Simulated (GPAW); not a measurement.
# MoSe2 (P6_3/mmc) in GPAW: settings compared

One crystal, MoSe2, is run at these levels: PBEsol+D4, PBEint; tasks: relaxation of cell and atoms.

Everything below comes from runs of GPAW 26.7.0. Logs are shortened: lines on timing, memory, paths and dates and some standing lists are left out, and cuts for length are marked. The log counts tension as positive stress, the text compression.

### 1 Starting point

The structure is hexagonal, space group P6_3/mmc (No. 194). Conventional cell: a = 3.288 Å, b = 3.288 Å, c = 12.900 Å, α = 90.00°, β = 90.00°, γ = 120.00°. Mo (site symmetry -6m2) is surrounded by 6 Se at 2.49 Å. Around Se (site symmetry 3m) lie 3 Mo at 2.49 Å.

### 2 Relaxation of cell and atoms, PBEsol+D4, target pressure -1 GPa, at which the enthalpy is minimised

run.py

```python
from ase.calculators.mixing import SumCalculator
from ase.filters import FrechetCellFilter
from ase.io import read, write
from ase.optimize import BFGS
from ase.units import GPa
from dftd4.ase import DFTD4
from gpaw import GPAW, PW, setup_paths

setup_paths.insert(0, '.')

atoms = read('MoSe2.xyz')

calc = GPAW(mode=PW(600),
            xc='PBEsol',
            kpts={'size': (6, 6, 2), 'gamma': True},
            occupations={'name': 'fermi-dirac', 'width': 0.05},
            nbands=46,
            convergence={'density': 1e-05, 'energy': 1e-05},
            maxiter=150,
            txt='gpaw.txt')
atoms.calc = SumCalculator([calc, DFTD4(method='pbesol')])
opt = BFGS(FrechetCellFilter(atoms, scalar_pressure=-1 * GPa), trajectory='relax.traj', logfile='-')
done = opt.run(fmax=0.05, steps=100)
calc.write('gs.gpw')
write('result.traj', atoms)
print('Converged:', done)
print('Cell:', atoms.cell.cellpar().round(4))
print('Volume:', round(atoms.get_volume(), 4))
print(atoms.get_scaled_positions().round(5))
```

MoSe2.xyz

```xyz
6
Lattice="3.2880000000 0.0000000000 0.0000000000 -1.6440000000 2.8474915276 0.0000000000 0.0000000000 0.0000000000 12.9000000000" Properties=species:S:1:pos:R:3 pbc="T T T"
Mo     1.6440000002      0.9491638424      9.6750000000
Mo    -0.0000000002      1.8983276852      3.2250000000
Se     1.6440000002      0.9491638424      4.8375000000
Se    -0.0000000002      1.8983276852     11.2875000000
Se     1.6440000002      0.9491638424      1.6125000000
Se    -0.0000000002      1.8983276852      8.0625000000
```

Potentials or basis: PAW data sets generated in the run's folder for this functional, pw.

Launch:

```bash
> gpaw-setup -f PBEsol Mo Se
> OMP_NUM_THREADS=1 python run.py
```

gpaw.txt:

```text
__  _  _
 | _ |_)|_||  |
 |__||  | ||/\| - 26.7.0

Input parameters:
  mode=PW(ecut=600.0),
  convergence={'density': 1e-05, 'energy': 1e-05},
  kpts=MonkhorstPack(size=(6, 6, 2), gamma=True),
  maxiter=150,
  nbands=46,
  occupations=Occupations(name='fermi-dirac', width=0.05),
  xc=XC(name='PBEsol')

Diagonalizing LCAO Hamiltonian
Converting LCAO to pw mode

        Se

           Mo

        Se

           Se

        Mo

           Se

Atoms  # Å, Bohr magnetons
|   | symbol |         x |        y |         z |    initial magnetic moments |
|---|--------|-----------|----------|-----------|-----------------------------|
| 0 |     Mo |  1.644000 | 0.949164 |  9.675000 | ( 0.0000,  0.0000,  0.0000) |
| 1 |     Mo | -0.000000 | 1.898328 |  3.225000 | ( 0.0000,  0.0000,  0.0000) |
| 2 |     Se |  1.644000 | 0.949164 |  4.837500 | ( 0.0000,  0.0000,  0.0000) |
| 3 |     Se | -0.000000 | 1.898328 | 11.287500 | ( 0.0000,  0.0000,  0.0000) |
| 4 |     Se |  1.644000 | 0.949164 |  1.612500 | ( 0.0000,  0.0000,  0.0000) |
| 5 |     Se | -0.000000 | 1.898328 |  8.062500 | ( 0.0000,  0.0000,  0.0000) |

Unit cell  # Å
| periodic |         x |        y |         z |   lengths |     angles |
|----------|-----------|----------|-----------|-----------|------------|
|      yes |  3.288000 | 0.000000 |  0.000000 |  3.288000 |  90.000000 |
|      yes | -1.644000 | 2.847492 |  0.000000 |  3.288000 |  90.000000 |
|      yes |  0.000000 | 0.000000 | 12.900000 | 12.900000 | 120.000000 |

Number of symmetries: 12
Symmetry operations  # r_c * U_cc + t_c -> r_c
|    | kind |            matrix            |
|----|------|------------------------------|
|  0 |  σ   |  1, 1, 0,  0,-1, 0,  0, 0, 1 |
|  1 |  S6  |  1, 1, 0, -1, 0, 0,  0, 0,-1 |
|  2 |  E   |  1, 0, 0,  0, 1, 0,  0, 0, 1 |
|  3 |  C2  |  1, 0, 0, -1,-1, 0,  0, 0,-1 |
|  4 |  C2  |  0, 1, 0,  1, 0, 0,  0, 0,-1 |
|  5 |  C3  |  0, 1, 0, -1,-1, 0,  0, 0, 1 |
|  6 |  S6  |  0,-1, 0,  1, 1, 0,  0, 0,-1 |
|  7 |  σ   |  0,-1, 0, -1, 0, 0,  0, 0, 1 |
|  8 |  σ   | -1, 0, 0,  1, 1, 0,  0, 0, 1 |
|  9 |  i   | -1, 0, 0,  0,-1, 0,  0, 0,-1 |
| 10 |  C3  | -1,-1, 0,  1, 0, 0,  0, 0, 1 |
| 11 |  C2  | -1,-1, 0,  0, 1, 0,  0, 0,-1 |

BZ-sampling:
  Number of BZ points: 72
  Number of IBZ points: 14

  Monkhorst-Pack size: [6, 6, 2]
  Monkhorst-Pack shift: [0.08333333333333333, 0.08333333333333333, 0.25]

K-points  # in reciprocal-cell coordinates
|     |                                coordinates |     weight |
|-----|--------------------------------------------|------------|
|   0 | (  0.00000000,   0.00000000,   0.00000000) | 0.01388889 |
|   1 | (  0.00000000,   0.00000000,   0.50000000) | 0.01388889 |
|   2 | (  0.16666667,   0.00000000,   0.00000000) | 0.08333333 |
|   3 | (  0.16666667,   0.00000000,   0.50000000) | 0.08333333 |
|   4 | (  0.33333333,  -0.16666667,   0.00000000) | 0.08333333 |
|   5 | (  0.33333333,  -0.16666667,   0.50000000) | 0.08333333 |
|   6 | (  0.33333333,   0.00000000,   0.00000000) | 0.08333333 |
|   7 | (  0.33333333,   0.00000000,   0.50000000) | 0.08333333 |
|   8 | (  0.33333333,   0.33333333,   0.00000000) | 0.02777778 |
|   9 | (  0.33333333,   0.33333333,   0.50000000) | 0.02777778 |
| ... |                                            |            |
[... 182 lines left out ...]
Forces  # eV/Ang
|        x |        y |        z |
|----------|----------|----------|
|  0.00000 |  0.00000 |  0.00002 |  # Mo   0
| -0.00000 |  0.00000 | -0.00002 |  # Mo   1
|  0.00000 | -0.00000 |  0.79644 |  # Se   2
| -0.00000 |  0.00000 |  0.79647 |  # Se   3
|  0.00000 |  0.00000 | -0.79647 |  # Se   4
| -0.00000 |  0.00000 | -0.79644 |  # Se   5

Diagonalizing LCAO Hamiltonian
Converting LCAO to pw mode

        Se

           Mo

        Se

           Se

        Mo

           Se

Atoms  # Å, Bohr magnetons
|   | symbol |        x |        y |         z |    initial magnetic moments |
|---|--------|----------|----------|-----------|-----------------------------|
| 0 |     Mo | 1.644082 | 0.949211 |  9.691893 | ( 0.0000,  0.0000,  0.0000) |
| 1 |     Mo | 0.000000 | 1.898422 |  3.230631 | ( 0.0000,  0.0000,  0.0000) |
| 2 |     Se | 1.644082 | 0.949211 |  4.857526 | ( 0.0000,  0.0000,  0.0000) |
| 3 |     Se | 0.000000 | 1.898422 | 11.318788 | ( 0.0000,  0.0000,  0.0000) |
| 4 |     Se | 1.644082 | 0.949211 |  1.603735 | ( 0.0000,  0.0000,  0.0000) |
| 5 |     Se | 0.000000 | 1.898422 |  8.064997 | ( 0.0000,  0.0000,  0.0000) |

Unit cell  # Å
| periodic |         x |         y |         z |   lengths |     angles |
|----------|-----------|-----------|-----------|-----------|------------|
|      yes |  3.288164 |  0.000000 |  0.000000 |  3.288164 |  90.000000 |
|      yes | -1.644082 |  2.847633 | -0.000000 |  3.288164 |  90.000000 |
|      yes |  0.000000 | -0.000000 | 12.922523 | 12.922523 | 119.999999 |

Number of symmetries: 4
Symmetry operations  # r_c * U_cc + t_c -> r_c
|   | kind |            matrix            |
|---|------|------------------------------|
| 0 |  E   |  1, 0, 0,  0, 1, 0,  0, 0, 1 |
| 1 |  C2  |  0, 1, 0,  1, 0, 0,  0, 0,-1 |
| 2 |  σ   |  0,-1, 0, -1, 0, 0,  0, 0, 1 |
| 3 |  i   | -1, 0, 0,  0,-1, 0,  0, 0,-1 |
[... 443 lines left out ...]
Gap: 0.841 eV
Transition (v -> c):
  (s=0, k=0, n=25, [0.00, 0.00, 0.00]) -> (s=0, k=6, n=26, [0.17, 0.17, 0.00])
Direct/indirect transitions are different
Direct gap: 1.415 eV
Transition at: (s=0, k=16, n=25, [0.33, 0.33, 0.00])

Stress tensor  # eV/Ang^3
|        x |         y |         z |
|----------|-----------|-----------|
| 0.006335 |  0.000000 |  0.000000 |
| 0.000000 |  0.006335 | -0.000000 |
| 0.000000 | -0.000000 | -0.003124 |

Forces  # eV/Ang
|        x |        y |        z |
|----------|----------|----------|
|  0.00000 | -0.00000 | -0.00005 |  # Mo   0
| -0.00000 |  0.00000 |  0.00005 |  # Mo   1
|  0.00000 | -0.00000 |  0.03383 |  # Se   2
| -0.00000 |  0.00000 |  0.03391 |  # Se   3
|  0.00000 | -0.00000 | -0.03391 |  # Se   4
| -0.00000 |  0.00000 | -0.03383 |  # Se   5
[... 11 lines left out ...]
        Mo

           Se

Atoms  # Å, Bohr magnetons
|   | symbol |         x |        y |         z |    initial magnetic moments |
|---|--------|-----------|----------|-----------|-----------------------------|
| 0 |     Mo |  1.641949 | 0.947980 |  9.725013 | ( 0.0000,  0.0000,  0.0000) |
| 1 |     Mo |  0.000000 | 1.895960 |  3.241672 | ( 0.0000,  0.0000,  0.0000) |
| 2 |     Se |  1.641949 | 0.947980 |  4.900513 | ( 0.0000,  0.0000,  0.0000) |
| 3 |     Se |  0.000000 | 1.895960 | 11.383855 | ( 0.0000,  0.0000,  0.0000) |
| 4 |     Se |  1.641949 | 0.947980 |  1.582830 | ( 0.0000,  0.0000,  0.0000) |
| 5 |     Se | -0.000000 | 1.895960 |  8.066172 | ( 0.0000,  0.0000,  0.0000) |

Unit cell  # Å
| periodic |         x |        y |         z |   lengths |     angles |
|----------|-----------|----------|-----------|-----------|------------|
|      yes |  3.283898 | 0.000000 | -0.000000 |  3.283898 |  90.000000 |
|      yes | -1.641949 | 2.843939 |  0.000000 |  3.283898 |  90.000000 |
|      yes | -0.000000 | 0.000000 | 12.966685 | 12.966685 | 119.999997 |
[... 197 lines left out ...]
Gap: 0.840 eV
Transition (v -> c):
  (s=0, k=0, n=25, [0.00, 0.00, 0.00]) -> (s=0, k=6, n=26, [0.17, 0.17, 0.00])
Direct/indirect transitions are different
Direct gap: 1.425 eV
Transition at: (s=0, k=16, n=25, [0.33, 0.33, 0.00])

Stress tensor  # eV/Ang^3
|        x |         y |         z |
|----------|-----------|-----------|
| 0.006132 |  0.000000 |  0.000000 |
| 0.000000 |  0.006132 | -0.000000 |
| 0.000000 | -0.000000 | -0.001073 |

Forces  # eV/Ang
|        x |        y |        z |
|----------|----------|----------|
|  0.00000 | -0.00000 |  0.00001 |  # Mo   0
| -0.00000 |  0.00000 | -0.00001 |  # Mo   1
|  0.00000 | -0.00000 | -0.00650 |  # Se   2
| -0.00000 |  0.00000 | -0.00644 |  # Se   3
|  0.00000 | -0.00000 |  0.00644 |  # Se   4
| -0.00000 |  0.00000 |  0.00650 |  # Se   5
[... 229 lines left out ...]
Gap: 0.840 eV
Transition (v -> c):
  (s=0, k=0, n=25, [0.00, 0.00, 0.00]) -> (s=0, k=6, n=26, [0.17, 0.17, 0.00])
Direct/indirect transitions are different
Direct gap: 1.477 eV
Transition at: (s=0, k=16, n=25, [0.33, 0.33, 0.00])

Stress tensor  # eV/Ang^3
|        x |         y |         z |
|----------|-----------|-----------|
| 0.001357 |  0.000000 |  0.000000 |
| 0.000000 |  0.001357 | -0.000000 |
| 0.000000 | -0.000000 |  0.003953 |

Forces  # eV/Ang
|        x |        y |        z |
|----------|----------|----------|
| -0.00000 |  0.00000 |  0.00013 |  # Mo   0
|  0.00000 | -0.00000 | -0.00013 |  # Mo   1
| -0.00000 |  0.00000 | -0.11332 |  # Se   2
|  0.00000 | -0.00000 | -0.11346 |  # Se   3
| -0.00000 |  0.00000 |  0.11346 |  # Se   4
|  0.00000 | -0.00000 |  0.11332 |  # Se   5
[... 11 lines left out ...]
        Mo

           Se

Atoms  # Å, Bohr magnetons
|   | symbol |         x |        y |         z |    initial magnetic moments |
|---|--------|-----------|----------|-----------|-----------------------------|
| 0 |     Mo |  1.628450 | 0.940186 |  9.712034 | ( 0.0000,  0.0000,  0.0000) |
| 1 |     Mo |  0.000000 | 1.880372 |  3.237346 | ( 0.0000,  0.0000,  0.0000) |
| 2 |     Se |  1.628450 | 0.940186 |  4.910336 | ( 0.0000,  0.0000,  0.0000) |
| 3 |     Se | -0.000000 | 1.880372 | 11.385033 | ( 0.0000,  0.0000,  0.0000) |
| 4 |     Se |  1.628450 | 0.940186 |  1.564347 | ( 0.0000,  0.0000,  0.0000) |
| 5 |     Se |  0.000000 | 1.880372 |  8.039044 | ( 0.0000,  0.0000,  0.0000) |

Unit cell  # Å
| periodic |         x |        y |         z |   lengths |     angles |
|----------|-----------|----------|-----------|-----------|------------|
|      yes |  3.256899 | 0.000000 | -0.000000 |  3.256899 |  89.999999 |
|      yes | -1.628449 | 2.820558 |  0.000000 |  3.256899 |  90.000001 |
|      yes | -0.000000 | 0.000000 | 12.949380 | 12.949380 | 119.999990 |
[... 963 lines left out ...]
Forces  # eV/Ang
|        x |        y |        z |
|----------|----------|----------|
|  0.00000 | -0.00000 | -0.00004 |  # Mo   0
| -0.00000 |  0.00000 |  0.00004 |  # Mo   1
|  0.00000 | -0.00000 |  0.02368 |  # Se   2
| -0.00000 |  0.00000 |  0.02373 |  # Se   3
|  0.00000 | -0.00000 | -0.02373 |  # Se   4
| -0.00000 |  0.00000 | -0.02368 |  # Se   5

# Writing to gs.gpw (mode='')
```

It took 9 min on 1 thread of Intel Xeon Platinum 8488C (Sapphire Rapids), shared host; peak memory 0.39 GiB.

Results:

```
Free energy                                            : -45.5249 eV
Relaxed volume                                         : 19.73 Å³/atom
Relaxed cell                                           : a = 3.252 Å, b = 3.252 Å, c = 12.923 Å, α = 90.00°, β = 90.00°, γ = 120.00°
Space group after relaxing (to 0.05 Å)                 : P6_3/mmc (No. 194)
Energy change on relaxing (the enthalpy is what falls) : -17.1 meV/atom
Ionic steps                                            : 9
Pressure after relaxing                                : -1.0 GPa
Largest force after relaxing                           : 0.036 eV/Å
Band gap on the k mesh                                 : 0.84 eV, indirect (least direct gap 1.51 eV)
Dispersion energy per atom                             : -0.276 eV
```

Forces on the atoms (eV/Å):
```
Mo   0.000  0.000  0.000
Mo   0.000  0.000  0.000
Se   0.000  0.000  0.036
Se   0.000  0.000  0.036
Se   0.000  0.000 -0.036
Se   0.000  0.000 -0.036
```

Step by step:
```csv
step,energy change (eV),largest force (eV/Å),pressure (GPa),volume (Å³)
1,0.0000,0.8092,1.05,120.78
2,-0.0360,0.5402,-0.25,121.00
3,-0.0666,0.0456,-2.55,121.25
4,-0.0700,0.0052,-2.64,121.10
5,-0.0874,0.1019,-2.44,119.89
6,-0.0973,0.0783,-1.80,118.96
7,-0.1017,0.0090,-1.20,118.45
8,-0.1022,0.0177,-1.07,118.41
9,-0.1025,0.0356,-0.99,118.38
```

Final structure:
```
Mo Se
1.0
     3.25239    0.00000    0.00000
    -1.62620    2.81665    0.00000
     0.00000    0.00000   12.92281
Mo Se
2 4
Direct
  0.66667 0.33333 0.75000
  0.33333 0.66667 0.25000
  0.66667 0.33333 0.37905
  0.33333 0.66667 0.87905
  0.66667 0.33333 0.12095
  0.33333 0.66667 0.62095
```

Levels at points of the mesh, in eV from the valence-band top:
```csv
k point,band 23,band 24,band 25,band 26,band 27,band 28,band 29,band 30
"(0.00, 0.00, 0.00)",-1.40,-1.19,-0.81,0.00,2.64,2.64,2.71,2.71
"(0.00, 0.00, 0.50)",-1.42,-1.42,-0.19,-0.19,2.65,2.65,2.65,2.65
"(0.50, 0.00, 0.00)",-1.18,-1.10,-1.04,-0.79,1.69,1.73,1.89,2.28
"(0.50, 0.00, 0.50)",-1.13,-1.13,-0.92,-0.92,1.71,1.71,2.10,2.10
"(0.50, 0.50, 0.00)",-1.18,-1.10,-1.04,-0.79,1.69,1.73,1.89,2.28
"(0.50, 0.50, 0.50)",-1.13,-1.13,-0.92,-0.92,1.71,1.71,2.10,2.10
```

Caveat: the k mesh is coarse; the real-space grid changes only in steps as the cell moves.

### 3 Relaxation of cell and atoms, PBEint

run.py

```python
from ase.filters import FrechetCellFilter
from ase.io import write
from ase.optimize import BFGS
from ase.spacegroup import crystal
from gpaw import GPAW, PW, setup_paths

setup_paths.insert(0, '.')

# Mo 2c
# Se 4f
atoms = crystal(['Mo', 'Se'],
                basis=[[0.6666666667, 0.3333333333, 0.75],
                       [0.6666666667, 0.3333333333, 0.375]],
                spacegroup=194, setting=1,  # P6_3/mmc
                cellpar=[3.288, 3.288, 12.9, 90.0, 90.0, 120.0],
                primitive_cell=True)

calc = GPAW(mode=PW(600),
            xc='GGA_X_PBEINT+GGA_C_PBEINT',
            kpts={'size': (6, 6, 2), 'gamma': True},
            occupations={'name': 'fermi-dirac', 'width': 0.05},
            nbands=46,
            convergence={'density': 1e-06, 'energy': 1e-06, 'eigenstates': 1e-10},
            maxiter=150,
            txt='gpaw.txt')
atoms.calc = calc
opt = BFGS(FrechetCellFilter(atoms), trajectory='relax.traj', logfile='-')
done = opt.run(fmax=0.02, steps=40)
calc.write('gs.gpw')
write('result.traj', atoms)
print('Converged:', done)
print('Cell:', atoms.cell.cellpar().round(4))
print('Volume:', round(atoms.get_volume(), 4))
print(atoms.get_scaled_positions().round(5))
```

Potentials or basis: PAW data sets generated in the run's folder for this functional, pw.

Launch:

```bash
> gpaw-setup -f GGA_X_PBEINT+GGA_C_PBEINT Mo Se
> OMP_NUM_THREADS=1 python run.py
```

It took 10 min on 1 thread of Intel Xeon Platinum 8488C (Sapphire Rapids), shared host; peak memory 0.35 GiB.

The run converged. Its results:

* Free energy: -42.6850 eV
* Relaxed volume: 21.36 Å³/atom
* Relaxed cell: a = 3.278 Å, b = 3.278 Å, c = 13.778 Å, α = 90.00°, β = 90.00°, γ = 120.00°
* Space group after relaxing (to 0.05 Å): P6_3/mmc (No. 194)
* Energy gained by relaxing: 17.4 meV/atom
* Ionic steps: 15
* Pressure after relaxing: 0.0 GPa
* Largest force after relaxing: 0.009 eV/Å
* Band gap on the k mesh: 1.17 eV, indirect (least direct gap 1.49 eV)

Forces in eV/Å, atoms in the order of the input:
```
Mo   0.000  0.000  0.000
Mo   0.000  0.000  0.000
Se   0.000  0.000  0.009
Se   0.000  0.000  0.009
Se   0.000  0.000 -0.009
Se   0.000  0.000 -0.009
```

Stress tensor (GPa, compression positive):
```
0.01 0.00 0.00
0.00 0.01 0.00
0.00 0.00 0.10
```

Step by step:
```csv
step,energy change (eV),largest force (eV/Å),pressure (GPa),volume (Å³)
1,0.0000,0.8493,4.19,120.78
2,-0.0480,0.5350,2.56,121.23
3,-0.0830,0.0092,-0.14,122.01
4,-0.0836,0.0201,-0.26,122.03
5,-0.0855,0.0790,-0.40,121.99
6,-0.0875,0.1083,-0.30,121.84
7,-0.0892,0.0893,0.09,121.62
8,-0.0900,0.0467,0.42,121.53
9,-0.0904,0.0152,0.59,121.55
10,-0.0911,0.0215,0.74,121.70
11,-0.0927,0.0706,0.89,122.16
12,-0.0956,0.1148,0.93,123.22
13,-0.0998,0.1171,0.72,125.00
14,-0.1035,0.0599,0.31,126.97
15,-0.1046,0.0086,0.04,128.18
```

Final structure:
```
Mo Se
1.0
     3.27764    0.00000    0.00000
    -1.63882    2.83852    0.00000
     0.00000    0.00000   13.77773
Mo Se
2 4
Direct
  0.66667 0.33333 0.75000
  0.33333 0.66667 0.25000
  0.66667 0.33333 0.37086
  0.33333 0.66667 0.87086
  0.33333 0.66667 0.62914
  0.66667 0.33333 0.12914
```

Levels at points of the mesh, in eV from the valence-band top:
| k point | band 24 | band 25 | band 26 | band 27 | band 28 | band 29 |
| --- | --- | --- | --- | --- | --- | --- |
| (0.00, 0.00, 0.00) | -1.12 | -0.83 | 0.00 | 2.79 | 2.79 | 2.82 |
| (0.00, 0.00, 0.50) | -1.25 | -0.22 | -0.22 | 2.81 | 2.81 | 2.81 |
| (0.50, 0.50, 0.00) | -0.89 | -0.81 | -0.70 | 1.82 | 1.84 | 2.11 |
| (0.50, 0.50, 0.50) | -0.90 | -0.75 | -0.75 | 1.83 | 1.83 | 2.23 |

Caveat: the k mesh is coarse; the real-space grid changes only in steps as the cell moves.
